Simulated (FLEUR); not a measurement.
# Pd (P6_3/mmc) in FLEUR: a series of runs, part 2 of 2

FLEUR MaX-R8.1 (later development tree). Earlier steps stand in the parts before.

## Step 3: Equation of state, LDA, 14.60 Å³/atom (volume scaled by 0.94)

inp.xml reads:

```xml
<?xml version="1.0" encoding="UTF-8" standalone="no"?>
<fleurInput fleurInputVersion="0.39">
   <comment>
      Pd                                                                                                  
   </comment>
   <calculationSetup>
      <cutoffs Kmax="4.15" Gmax="12.9" GmaxXC="12.9" numbands="0"/>
      <scfLoop itmax="60" minDistance="0.00001" maxIterBroyd="15" imix="Anderson" alpha="0.05" precondParam="0.0" spinf="2.0" sdNocoIR="T"/>
      <coreElectrons ctail="T" frcor="F" kcrel="0" coretail_lmax="0"/>
      <xcFunctional name="vwn" relativisticCorrections="F"/>
      <magnetism jspins="1"/>
      <soc l_soc="F" theta="0.0" phi="0.0" spav="F"/>
      <expertModes spex="0" secvar="F"/>
      <geometryOptimization l_f="F" forcealpha="1.0" forcemix="BFGS" epsdisp="0.00001" epsforce="0.00001"/>
      <ldaU l_linMix="F" mixParam="0.05" spinf="1.0"/>
   </calculationSetup>
   <cell>
      <bzIntegration valenceElectrons="36.0" mode="hist" fermiSmearingEnergy="0.00183747">
         <kPointListSelection listName="default-1"/>
         <!-- k-points included here -->
         <xi:include xmlns:xi="http://www.w3.org/2001/XInclude" href="kpts.xml"> </xi:include>
      </bzIntegration>
      <!-- symmetry operations included here -->
      <xi:include xmlns:xi="http://www.w3.org/2001/XInclude" href="sym.xml"> </xi:include>
      <bulkLattice scale="0.9795861087">
         <bravaisMatrix>
            <row-1>    5.2603645591841151     0.0000000000000000     0.0000000000000000</row-1>
            <row-2>   -2.6301822795920575     4.5556093414404790     0.0000000000000000</row-2>
            <row-3>    0.0000000000000000     0.0000000000000000     8.7473400300780675</row-3>
         </bravaisMatrix>
      </bulkLattice>
   </cell>
   <atomSpecies>
      <species name="Palladium (Pd)" element="Pd" atomicNumber="46">
         <mtSphere radius="2.36" gridPoints="807" logIncrement="0.016"/>
         <atomicCutoffs lmax="10" lnonsphr="10"/>
         <electronConfig flipSpins="F">
            <coreConfig>(1s1/2) (2s1/2) (2p1/2) (2p3/2) (3s1/2) (3p1/2) (3p3/2) (3d3/2) (3d5/2)</coreConfig>
            <valenceConfig>(4s1/2) (4p1/2) (4p3/2) (5s1/2) (4d3/2) (4d5/2)</valenceConfig>
            <stateOccupation state="(5s1/2)" spinUp="0.500000" spinDown="0.500000"/>
            <stateOccupation state="(4d3/2)" spinUp="1.800000" spinDown="1.800000"/>
            <stateOccupation state="(4d5/2)" spinUp="2.700000" spinDown="2.700000"/>
         </electronConfig>
         <energyParameters s="5" p="5" d="4" f="4"/>
         <lo type="SCLO" l="0" n="4" eDeriv="0"/>
         <lo type="SCLO" l="1" n="4" eDeriv="0"/>
         <lo type="SCLO" l="1" n="4" eDeriv="1"/>
         <lo type="SCLO" l="2" n="4" eDeriv="2"/>
         <lo type="SCLO" l="3" n="4" eDeriv="2"/>
      </species>
   </atomSpecies>
   <atomGroups>
      <atomGroup species="Palladium (Pd)">
         <relPos label="                   1">1.000/3.000 -1.000/3.000 1.000/4.000</relPos>
         <relPos label="                   2">-1.000/3.000 1.000/3.000 -1.000/4.000</relPos>
         <force calculate="T" relaxXYZ="TTT"/>
      </atomGroup>
   </atomGroups>
   <output dos="F" band="F" slice="F">
      <checks vchk="F" cdinf="F"/>
      <bandDOS minEnergy="-.5*Htr" maxEnergy="0.5*Htr" sigma="0.015" storeEVData="T"/>
      <vacuumDOS vacdos="F" integ="F" star="F" nstars="0" locx1="0.0" locy1="0.0" locx2="0.0" locy2="0.0" nstm="0" tworkf="0.0"/>
      <unfoldingBand unfoldBand="F" supercellX="1" supercellY="1" supercellZ="1"/>
      <plotting iplot="0" polar="F">
         <plot TwoD="T" vec1="  1.0  0.0  0.0" vec2="  0.0  1.0  0.0" vec3="  0.0  0.0  1.0" zero="  0.0  0.0  0.0" file="plot"/>
      </plotting>
      <chargeDensitySlicing numkpt="0" minEigenval="0.0" maxEigenval="0.0" nnne="0" pallst="F"/>
      <specialOutput eonly="F"/>
      <moessbauerParams electricFieldGradient="T" isomerShift="T" coreHyperfine="T" valenceHyperfine="T"/>
      <magneticCircularDichroism mcd="F" energyLo="-10.0" energyUp="0.0"/>
   </output>
  <!-- We include the file relax.xml here to enable relaxations (see documentation) -->
  <xi:include xmlns:xi="http://www.w3.org/2001/XInclude" href="relax.xml"> <xi:fallback/> </xi:include>
</fleurInput>
```

Potentials or basis: all-electron, FLAPW.

The run is started by

```
> inpgen -f crystal.txt -profile fastHighL
> # inp.xml edited to the form shown
> fleur_MPI
```

Standard output:

```text
Welcome to FLEUR        (www.flapw.de)
      MaX-Release 8.1          (www.max-centre.eu)

 ========== k-point set info ==========
 Selected k-point list: default-1
 k-point list type: mesh
 11 x 11 x 6
 Number of k points: 64

 ------------Calculation Setup---------------------------
 Number of MPI-tasks      :            1
 Number of PE/node        :            1
 Number of OMP-threads    :            1
 Most efficient MPI parallelization for:
           1           2           4           8          16          32          64
 Additional eigenvalue parallelization possible
 Number of basis functions:          318
 Approximate size of matrices (H+S) per k-point:         0.002 GB
 --------------------------------------------------------
 Iteration:     1   Distance:      14.19577359 me/bohr^3
 Iteration:     2   Distance:      12.15276533 me/bohr^3
 Iteration:     3   Distance:       4.09066399 me/bohr^3
 Iteration:     4   Distance:       0.85416278 me/bohr^3
 Iteration:     5   Distance:       0.72146686 me/bohr^3
 Iteration:     6   Distance:       0.08928910 me/bohr^3
 Iteration:     7   Distance:       0.08413392 me/bohr^3
 Iteration:     8   Distance:       0.03648008 me/bohr^3
 Iteration:     9   Distance:       0.00355097 me/bohr^3
 Iteration:    10   Distance:       0.00173321 me/bohr^3
 Iteration:    11   Distance:       0.00015978 me/bohr^3
 Iteration:    12   Distance:       0.00023770 me/bohr^3
 Iteration:    13   Distance:       0.00000895 me/bohr^3

 ********************************************************************
 Run finished successfully
 Stop message:
   all done
 ********************************************************************
```

out.xml (last iteration):

```text
<iteration numberForCurrentRun="   13" overallNumber="   13">
         <energyParameters units="Htr">
            <atomicEP atomType="1" spin="1" branch="5s" branchLowest="-2.66" branchHighest="2.10" value="0.2905379623"/>
            <atomicEP atomType="1" spin="1" branch="5p" branchLowest="-1.38" branchHighest="2.82" value="0.4244226899"/>
            <atomicEP atomType="1" spin="1" branch="4d" branchLowest="-11.51" branchHighest="0.55" value="0.3222591334"/>
            <atomicEP atomType="1" spin="1" branch="4f" branchLowest="-9.99" branchHighest="2.54" value="0.7204079334"/>
            <loAtomicEP atomType="1" spin="1" branch="4s" branchLowest="-22.86" branchHighest="-2.66" value="-2.6697967060"/>
            <loAtomicEP atomType="1" spin="1" branch="4p" branchLowest="-18.48" branchHighest="-1.38" value="-1.4173222659"/>
            <loAtomicEP atomType="1" spin="1" branch="4p" branchLowest="-18.48" branchHighest="-1.38" value="-1.4173222659"/>
            <loAtomicEP atomType="1" spin="1" branch="4d" branchLowest="-11.51" branchHighest="0.55" value="0.3171249468"/>
            <loAtomicEP atomType="1" spin="1" branch="4f" branchLowest="-9.99" branchHighest="2.54" value="0.7204092189"/>
         </energyParameters>
         <eigenvalues>
            <eigenvaluesAt spin="1" ikpt="1" k_x="0.00000000" k_y="0.00000000" k_z="0.00000000">
                      -2.6719027176       -2.6699482802       -1.4198901594       -1.4086369426       -1.4086369426
                      -1.4065891321       -1.4065891321       -1.4047302089        0.1439275291        0.2133731995
                       0.3028280241        0.3105654926        0.3105654926        0.3240720796        0.3240720796
                       0.3506801594        0.3506801594        0.4055284290        0.4055284290        0.4417575506
                       0.6719286391        1.0386075869        1.0964946213        1.1266921990        1.2307002612
                       1.2307002612        1.2997068091        1.2997068091
            </eigenvaluesAt>
            <eigenvaluesAt spin="1" ikpt="2" k_x="0.00000000" k_y="0.00000000" k_z="0.16666667">
                      -2.6717723628       -2.6700797348       -1.4188899461       -1.4084988394       -1.4084988394
                      -1.4067261732       -1.4067261732       -1.4057628140        0.1529469238        0.2148866947
                       0.3003538666        0.3085344346        0.3085344346        0.3211815340        0.3211815340
[... 48 lines left out ...]
               <shell n="1" l="0" isomerShift="117584.54965"/>
               <shell n="2" l="0" isomerShift="13349.19541"/>
               <shell n="2" l="1" isomerShift="266.03065"/>
               <shell n="3" l="0" isomerShift="2493.46931"/>
               <shell n="3" l="1" isomerShift="53.16631"/>
               <shell n="3" l="2" isomerShift="0.00001"/>
            </coreIsomerShift>
            <isomerShift atomType="1" nucleusRadius="0.0001119" averageDensity="134235.42726"/>
            <electricFieldGradient atomType="1" VXX="0.07845" VYY="0.07845" VZZ="-0.15690" asymParam="0.00000">
            </electricFieldGradient>
         </moessbauerParams>
         <totalEnergy                                    value="   -10084.7107704020" units="Htr">
            <sumOfEigenvalues                            value="    -6014.3716829211">
               <coreElectrons value="-5993.0581648089"/>
               <valenceElectrons value="-21.3135181122"/>
            </sumOfEigenvalues>
            <densityCoulombPotentialIntegral value="-16174.0359352029"/>
            <densityEffectivePotentialIntegral value="-16543.7858247167"/>
            <chargeDenXCDenIntegral value="-278.8882656993"/>
            <FockExchangeEnergyValence value="0.0000000000"/>
            <FockExchangeEnergyCore value="0.0000000000"/>
            <atomTypeDependentContributions atomType="1">
               <electronNucleiInteractionDifferentMTs value="12198.9891252760"/>
               <MadelungTerm value="-49.2295536209"/>
            </atomTypeDependentContributions>
            <tkbTimesEntropy value="0.0016373192"/>
            <freeEnergy value="-10084.7124077213"/>
            <extrapolationTo0K value="-10084.7115890617"/>
         </totalEnergy>
         <densityConvergence units="me/bohr^3">
            <chargeDensity spin="1" distance="0.0000089538"/>
         </densityConvergence>
      </iteration>
```

Run time: 59 s. Hardware: 1 thread of Intel Xeon at 2.50GHz (Skylake/Cascade Lake), shared host; peak memory 0.08 GiB.

What came out:

| Quantity | Value |
| --- | --- |
| Free energy | -274419.0045 eV |
| Band gap on the k mesh | none (metal or under the smearing width) |
| Valence electrons inside the program's atomic spheres | Pd 16.47 (radii Pd 2.36 bohr) |

## Step 4: Equation of state, LDA, 14.91 Å³/atom (volume scaled by 0.96)

Edit inp.xml of step 3 so:

```diff
@@ -24,3 +24,3 @@
       <xi:include xmlns:xi="http://www.w3.org/2001/XInclude" href="sym.xml"> </xi:include>
-      <bulkLattice scale="0.9795861087">
+      <bulkLattice scale="0.9864848297">
          <bravaisMatrix>
```

The run is started by

```
> inpgen -f crystal.txt -profile fastHighL
> # inp.xml edited to the form shown
> fleur_MPI
```

Run time: 60 s. Hardware: 1 thread of Intel Xeon at 2.50GHz (Skylake/Cascade Lake), shared host; peak memory 0.08 GiB.

It converged, with:

| Quantity | Value |
| --- | --- |
| Free energy | -274418.9745 eV |
| Band gap on the k mesh | none (metal or under the smearing width) |
| Valence electrons inside the program's atomic spheres | Pd 16.44 (radii Pd 2.36 bohr) |

## Step 5: Equation of state, LDA, 15.53 Å³/atom

Edit inp.xml of step 4 so:

```diff
@@ -24,3 +24,3 @@
       <xi:include xmlns:xi="http://www.w3.org/2001/XInclude" href="sym.xml"> </xi:include>
-      <bulkLattice scale="0.9864848297">
+      <bulkLattice scale="1.0000000000">
          <bravaisMatrix>
```

The run is started by

```
> inpgen -f crystal.txt -profile fastHighL
> # inp.xml edited to the form shown
> fleur_MPI
```

Run time: 68 s. Hardware: 1 thread of Intel Xeon at 2.50GHz (Skylake/Cascade Lake), shared host; peak memory 0.09 GiB.

The run converged. Its results:

* Free energy: -274418.8748 eV
* Band gap on the k mesh: none (metal or under the smearing width)
* Valence electrons inside the program's atomic spheres: Pd 16.40 (radii Pd 2.36 bohr)

## Step 6: Equation of state, LDA, 16.15 Å³/atom (volume scaled by 1.04)

Edit inp.xml of step 5 so:

```diff
@@ -24,3 +24,3 @@
       <xi:include xmlns:xi="http://www.w3.org/2001/XInclude" href="sym.xml"> </xi:include>
-      <bulkLattice scale="1.0000000000">
+      <bulkLattice scale="1.0131594038">
          <bravaisMatrix>
```

Potentials or basis: all-electron, FLAPW.

The run is started by

```
> inpgen -f crystal.txt -profile fastHighL
> # inp.xml edited to the form shown
> fleur_MPI
```

Wall time 74 s (1 thread of Intel Xeon at 2.50GHz (Skylake/Cascade Lake), shared host); peak memory 0.09 GiB.

It converged, with:

```
Free energy                                           : -274418.7333 eV
Band gap on the k mesh                                : none (metal or under the smearing width)
Valence electrons inside the program's atomic spheres : Pd 16.36 (radii Pd 2.36 bohr)
```

## Step 7: Equation of state, LDA, 16.46 Å³/atom (volume scaled by 1.06)

Edit inp.xml of step 6 so:

```diff
@@ -24,3 +24,3 @@
       <xi:include xmlns:xi="http://www.w3.org/2001/XInclude" href="sym.xml"> </xi:include>
-      <bulkLattice scale="1.0131594038">
+      <bulkLattice scale="1.0196128224">
          <bravaisMatrix>
```

The run is started by

```
> inpgen -f crystal.txt -profile fastHighL
> # inp.xml edited to the form shown
> fleur_MPI
```

Wall time 93 s (1 thread of Intel Xeon at 2.50GHz (Skylake/Cascade Lake), shared host); peak memory 0.09 GiB.

The run converged. Its results:

```
Free energy                                           : -274418.6504 eV
Band gap on the k mesh                                : none (metal or under the smearing width)
Valence electrons inside the program's atomic spheres : Pd 16.34 (radii Pd 2.36 bohr)
```

## Step 8: Equation of state, LDA

No new run: the results of the series are fitted here.

What came out:

* Equilibrium volume: 14.20 Å³/atom (rough: see the caveat)
* Bulk modulus at fixed shape and positions: 225 GPa (rough)

Energy against volume, from the lowest point:
```tsv
volume (Å³/atom)	energy (meV/atom)
14.600	0.00
14.910	15.02
15.531	64.85
16.153	135.63
16.463	177.07
```

Caveat: the minimum lies near or beyond the end of the volumes run; the cell was scaled at fixed shape and fractional positions, which overstates the stiffness of a crystal with free parameters, most of all of layers and chains.
